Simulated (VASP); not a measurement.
# HfS2 in VASP: one cell, several levels of theory, part 3 of 3

VASP 6.6.1, plane waves, PAW.

## 4. PBEsol at this geometry

Contents of INCAR:

```
ENCUT = 520.000000
SIGMA = 0.010000
EDIFF = 1.00e-07
GGA = PS
PREC = Accurate
IBRION = -1
ISIF = 2
ISMEAR = 0
NBANDS = 18
NELM = 120
NSW = 0
LASPH = .TRUE.
LCHARG = .FALSE.
LWAVE = .FALSE.
LREAL = .FALSE.
```

Contents of KPOINTS:

```
KPOINTS created by Atomic Simulation Environment
0
Gamma
12 12 4
0 0 0
```

Contents of KPOINTS_OPT:

```
special points
8
Reciprocal
0.0000000000 0.0000000000 0.0000000000 1
0.5000000000 0.0000000000 0.0000000000 1
0.3333333333 0.3333333333 0.0000000000 1
0.0000000000 0.0000000000 0.5000000000 1
0.5000000000 0.0000000000 0.5000000000 1
0.3333333333 0.3333333333 0.5000000000 1
0.0000000000 0.0833333333 0.0000000000 1
0.0000000000 0.2500000000 0.2500000000 1
```

Contents of POSCAR:

```
Hf S
 1.0000000000000000
     3.6302959599184668   -0.0000000000290267    0.0000000000000000
    -1.8151479799340957    3.1439285245599193   -0.0000000000000000
     0.0000000000000000    0.0000000000000000    5.8783581970002343
 Hf  S
   1   2
Cartesian
 -0.0000000000000000 -0.0000000000000000 -0.0000000000000000
  0.0000000000167586  2.0959523496969368  1.4380108257884179
  1.8151479799676122  1.0479761748339551  4.4403473712118142
```

Potentials: the recommended PBE PAW datasets, 22 valence electrons in the neutral cell.

Command:

```bash
$ mpirun -np 1 vasp_std
```

Printed to the terminal (iteration lines stand in OSZICAR):

```text
POSCAR found type information on POSCAR HfS
 POSCAR found :  2 types and       3 ions
 -----------------------------------------------------------------------------
|                                                                             |
|                                                                             |
|     You enforced a specific xc type in the INCAR file but a different       |
|     I HOPE YOU KNOW WHAT YOU ARE DOING!                                     |
|                                                                             |
 -----------------------------------------------------------------------------

 LDA part: xc-table for (Slater+PW92), standard interpolation
 POSCAR, INCAR and KPOINTS ok, starting setup
 FFT: planning ... GRIDC
 FFT: planning ... GRID_SOFT
 FFT: planning ... GRID
 WAVECAR not read
 entering main loop
 Start KPOINTS_OPT (optional k-point list driver)
k-point batch [1-8\8]
```

OSZICAR:

```text
N       E                     dE             d eps       ncg     rms          rms(c)
DAV:   1     0.909871015122E+02    0.90987E+02   -0.10903E+04  2484   0.109E+03
DAV:   2    -0.202498201174E+02   -0.11124E+03   -0.10810E+03  3286   0.237E+02
DAV:   3    -0.256759292851E+02   -0.54261E+01   -0.54054E+01  3230   0.448E+01
DAV:   4    -0.257414450098E+02   -0.65516E-01   -0.65466E-01  3378   0.575E+00
DAV:   5    -0.257426845092E+02   -0.12395E-02   -0.12393E-02  3230   0.743E-01    0.504E+01
DAV:   6    -0.241728495825E+02    0.15698E+01   -0.38040E+00  2750   0.947E+00    0.367E+01
DAV:   7    -0.241155326749E+02    0.57317E-01   -0.15294E+00  2980   0.694E+00    0.315E+00
DAV:   8    -0.240580399343E+02    0.57493E-01   -0.24831E-01  2694   0.277E+00    0.182E+00
DAV:   9    -0.240550171708E+02    0.30228E-02   -0.27895E-02  3136   0.965E-01    0.667E-01
DAV:  10    -0.240551284077E+02   -0.11124E-03   -0.30288E-03  2822   0.284E-01    0.328E-01
DAV:  11    -0.240551640833E+02   -0.35676E-04   -0.10409E-04  3290   0.681E-02    0.165E-01
DAV:  12    -0.240551552263E+02    0.88570E-05   -0.36094E-05  2752   0.316E-02    0.184E-02
DAV:  13    -0.240551569644E+02   -0.17382E-05   -0.46506E-06  3090   0.118E-02    0.629E-03
DAV:  14    -0.240551570317E+02   -0.67306E-07   -0.24686E-07  3102   0.261E-03
   1 F= -.24055157E+02 E0= -.24055157E+02  d E =-.491992E-82
       N       E                     dE             ncg
DAV:   1     0.185318977256E+04   -0.44216E+04      288
DAV:   2     0.972389172561E+03   -0.88080E+03      406
DAV:   3     0.929283604505E+03   -0.43106E+02      372
DAV:   4     0.928642188674E+03   -0.64142E+00      388
DAV:   5     0.928630954119E+03   -0.11235E-01      366
DAV:   6     0.928630625904E+03   -0.32822E-03      388
DAV:   7     0.928630614245E+03   -0.11659E-04      390
DAV:   8     0.928630613771E+03   -0.47413E-06      374
DAV:   9     0.928630613753E+03   -0.17782E-07      260
```

Parts of OUTCAR:

```text
k-points           NKPTS =     69   k-points in BZ     NKDIM =     69   number of bands    NBANDS=     18

   NELECT =      22.0000    total number of electrons

   dimension x,y,z NGX =    28 NGY =   28 NGZ =   48
   dimension x,y,z NGXF=    56 NGYF=   56 NGZF=   96

  energy-cutoff  :      520.00
  volume of cell :       67.09
      direct lattice vectors                 reciprocal lattice vectors
     3.630295960 -0.000000000  0.000000000     0.275459635  0.159036694  0.000000000
    -1.815147980  3.143928525  0.000000000     0.000000000  0.318073389  0.000000000
     0.000000000  0.000000000  5.878358197     0.000000000  0.000000000  0.170115527

 k-points in reciprocal lattice and weights: KPOINTS created by Atomic Simulation Env
   0.00000000  0.00000000  0.00000000       0.002
   0.08333333 -0.00000000  0.00000000       0.010
   0.16666667 -0.00000000  0.00000000       0.010
   0.25000000 -0.00000000  0.00000000       0.010
   0.33333333  0.00000000  0.00000000       0.010
   0.41666667 -0.00000000  0.00000000       0.010
   0.50000000 -0.00000000  0.00000000       0.005
   0.08333333  0.08333333  0.00000000       0.010
[... 61 more k-points ...]

 E-fermi :   3.3666

 k-point     1 :       0.0000    0.0000    0.0000
  band No.  band energies     occupation
      1     -27.5110      2.00000
      2     -27.3968      2.00000
      3     -27.3968      2.00000
      4      -9.9238      2.00000
      5      -8.1672      2.00000
      6      -1.6277      2.00000
      7       0.3811      2.00000
      8       0.3811      2.00000
      9       3.1129      2.00000
     10       3.1129      2.00000
     11       3.2135      2.00000
     12       5.0978      0.00000
     13       5.0978      0.00000
     14       5.7289      0.00000
     15       8.5617      0.00000
     16       8.5966      0.00000
     17       8.5966      0.00000
     18       8.8217      0.00000

 k-point     2 :       0.0833   -0.0000    0.0000
  band No.  band energies     occupation
      1     -27.5084      2.00000
      2     -27.4102      2.00000
      3     -27.3998      2.00000
      4      -9.8413      2.00000
      5      -8.1810      2.00000
      6      -1.5264      2.00000
      7       0.2811      2.00000
      8       0.4256      2.00000
      9       2.5675      2.00000
     10       2.8989      2.00000
     11       3.2326      2.00000
     12       5.1326      0.00000
     13       5.3512      0.00000
     14       5.8580      0.00000
     15       8.2129      0.00000
     16       8.5776      0.00000
     17       8.9222      0.00000
     18       9.5634      0.00000

 k-point     3 :       0.1667   -0.0000    0.0000
  band No.  band energies     occupation
      1     -27.5015      2.00000
      2     -27.4465      2.00000
      3     -27.4080      2.00000
      4      -9.6082      2.00000
      5      -8.2186      2.00000
      6      -1.2389      2.00000
      7       0.0772      2.00000
      8       0.5387      2.00000
      9       1.5015      2.00000
     10       2.4887      2.00000
     11       3.1264      2.00000
     12       4.9827      0.00000
     13       5.8559      0.00000
     14       6.1898      0.00000
     15       8.1905      0.00000
     16       8.6132      0.00000
     17       9.7956      0.00000
     18      10.5668      0.00000

 k-point     4 :       0.2500   -0.0000    0.0000
  band No.  band energies     occupation
      1     -27.4976      2.00000
      2     -27.4900      2.00000
      3     -27.4191      2.00000
      4      -9.2691      2.00000
      5      -8.2663      2.00000
      6      -0.8550      2.00000
      7      -0.0851      2.00000
      8       0.4782      2.00000
      9       0.6621      2.00000
     10       2.1308      2.00000
     11       2.7216      2.00000
     12       4.7365      0.00000
     13       6.3352      0.00000
     14       6.5915      0.00000
     15       8.6250      0.00000
     16       8.8322      0.00000
     17      10.6223      0.00000
     18      11.0811      0.00000

 k-point     5 :       0.3333    0.0000    0.0000
  band No.  band energies     occupation
      1     -27.5447      2.00000
      2     -27.4818      2.00000
      3     -27.4303      2.00000
      4      -8.9096      2.00000
      5      -8.2961      2.00000
      6      -0.9561      2.00000
      7      -0.0144      2.00000
      8       0.1004      2.00000
      9       0.7252      2.00000
     10       1.9239      2.00000
     11       2.1147      2.00000
     12       4.5206      0.00000
     13       6.7264      0.00000
     14       6.9975      0.00000
     15       9.1161      0.00000
     16       9.1940      0.00000
     17      10.4534      0.00000
     18      11.0015      0.00000

 k-point     6 :       0.4167   -0.0000    0.0000
  band No.  band energies     occupation
      1     -27.5799      2.00000
      2     -27.4748      2.00000
      3     -27.4384      2.00000
      4      -8.6691      2.00000
      5      -8.2606      2.00000
      6      -1.5039      2.00000
      7       0.1638      2.00000
      8       0.4503      2.00000
      9       0.7186      2.00000
     10       1.5141      2.00000
     11       1.8563      2.00000
     12       4.3836      0.00000
     13       7.0336      0.00000
     14       7.2037      0.00000
     15       9.1509      0.00000
     16       9.5162      0.00000
     17      10.2944      0.00000
     18      10.8356      0.00000

 k-point     7 :       0.5000   -0.0000    0.0000
  band No.  band energies     occupation
      1     -27.5926      2.00000
      2     -27.4722      2.00000
      3     -27.4414      2.00000
      4      -8.6088      2.00000
      5      -8.2101      2.00000
      6      -1.7308      2.00000
      7       0.3032      2.00000
      8       0.6478      2.00000
      9       0.7048      2.00000
     10       1.2079      2.00000
     11       1.8473      2.00000
     12       4.3374      0.00000
     13       7.1642      0.00000
     14       7.1814      0.00000
     15       9.3975      0.00000
     16       9.6421      0.00000
     17       9.7401      0.00000
     18      11.1743      0.00000

[... the tables of k-points 8 to 69 left out ...]

  Total       -1.0294237     -1.0294237     -0.3130927      0.0000000     -0.0000000      0.0000000
  in kB      -24.5829491    -24.5829491     -7.4767491      0.0000000     -0.0000000      0.0000000
  external PRESSURE =     -18.8808824 kB  Pullay stress =       0.0000000 kB

 POSITION                                       TOTAL-FORCE (eV/Angst)
 -----------------------------------------------------------------------------------
      0.00000      0.00000      0.00000         0.000000      0.000000      0.000000
      0.00000      2.09595      1.43801         0.000000      0.000000     -0.134292
      1.81515      1.04798      4.44035        -0.000000     -0.000000      0.134292
 -----------------------------------------------------------------------------------
    total drift:                               -0.000000      0.000000     -0.000000

  FREE ENERGIE OF THE ION-ELECTRON SYSTEM (eV)
  ---------------------------------------------------
  free  energy   TOTEN  =       -24.0551570317 eV

  energy  without entropy=      -24.0551570317  energy(sigma->0) =      -24.05515703
```

It took 31 s on 1 MPI rank of Intel Xeon 6975P-C, shared host; peak memory 0.25 GiB.

The levels at the points of KPOINTS_OPT are read from vasprun.xml.

Near the gap, in eV above the top of the last filled band v; c is the band after it:

| point | v−1 | v | c | c+1 |
| --- | --- | --- | --- | --- |
| Γ | -0.12 | -0.02 | 1.87 | 1.87 |
| M | -2.02 | -1.39 | 1.10 | 3.93 |
| K | -2.22 | -1.69 | 2.44 | 3.61 |
| A | -0.26 | -0.26 | 1.82 | 1.82 |
| L | -1.12 | -0.93 | 0.96 | 3.92 |
| H | -1.86 | -1.86 | 2.65 | 3.24 |

Gap with PBEsol: 0.96 eV, valence top at (0.00, 0.08, 0.00), conduction bottom at L. Least direct gap: 1.82 eV. Pressure: -1.89 GPa, and the largest force is 0.134 eV/Å, on atom 2 (S).

## 5. Results

This closing draws on all 3 parts.

| level | gap (eV) | pressure (GPa) | largest force (eV/Å) |
| --- | --- | --- | --- |
| PBE | 1.05 | 1.54 | 0.056 |
| LDA | 0.89 | -4.29 | 0.307 |
| PBEsol | 0.96 | -1.89 | 0.134 |

In words: The gap spans 0.89 eV (LDA) to 1.05 eV (PBE). Spin-orbit coupling is left out, though the cell holds Hf (Z = 72); in an element this heavy it can shift bands and gaps by tenths of an eV. A measured gap is 1.96 eV (indirect; quoted in “Stress-Tuned Optical Transitions in Layered 1T-MX2 (M= Hf, Zr, Sn; X= S, Se) Crystals”, 2022, arxiv:2210.12074). The misses are: PBE -0.91, LDA -1.07, PBEsol -1.00 eV; PBE comes nearest. Levels not so marked lack spin-orbit coupling, so their miss is not the functional's alone. The calculation is for fixed nuclei; the measurement holds lattice motion too. The pressure is highest with PBE (1.5 GPa) and lowest with LDA (-4.3 GPa), which orders the cells that they would relax to. Forces up to 0.31 eV/Å (LDA) show atoms off their equilibrium places at that level; the least is 0.056 eV/Å (PBE).
